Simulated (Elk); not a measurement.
Momentum density of TiRh (P4/mmm)

```
CELL_PARAMETERS angstrom
2.98800 0.00000 0.00000
0.00000 2.98800 0.00000
0.00000 0.00000 3.35000
ATOMIC_POSITIONS crystal
Ti 0.50000 0.50000 0.50000
Rh 0.00000 0.00000 0.00000
```

Unless marked otherwise, the numbers come from PBEsol, all-electron APW+lo in Elk 11.2.3 with local patches, scalar-relativistic. k mesh 10×10×8, Fermi-Dirac smearing of 0.027 eV, RKmax 7.5. Cell and positions are as listed in the database, not relaxed.

The momentum density of the 29 electrons in bands (cores left out) is summed up to 8 bohr⁻¹ and integrated over planes: J(p) = ∬ ρ(p) d²p⊥, in electrons a cell per bohr⁻¹, impulse approximation, no correlation correction.

Question: What are the directional profiles (Cartesian directions)?

Answer: 

```
p (bohr⁻¹)    J[x]   J[z]
      0.00  10.019  9.653
      0.25   9.528  9.471
      0.50   8.933  9.182
      0.75   7.625  7.536
      1.00   6.345  6.159
      1.25   4.849  4.719
      1.50   3.594  3.751
      1.75   2.489  2.462
      2.00   1.827  1.856
      2.25   1.399  1.353
      2.50   0.969  1.009
      2.75   0.662  0.615
      3.00   0.449  0.462
      3.25   0.352  0.351
      3.50   0.272  0.288
      3.75   0.217  0.202
      4.00   0.175  0.172
```

Question: How many electrons have |p| along the first direction under 4 bohr⁻¹?

Answer: Twice the area under J[x] is 27.30 (the cutoff trims the planes, and the coarse grid in p adds an error of a per cent or so) of 29; the rest lies at higher momentum, in the tails that orthogonality to the cores and any tightly bound shells give, or beyond the cutoff.

Limits of these numbers: this read-out of Elk was held against a second program or published values on a few crystals only; momentum cutoff trims the tails of tight shells; anisotropy of a metal carries mesh noise.

The Elk run behind this (2 atoms in its input, one SCF iteration) took 1.7 min (wall time) on one thread of Arm Neoverse V1. The command was `OMP_NUM_THREADS=1 elk`. The host was shared, so the time is rough.
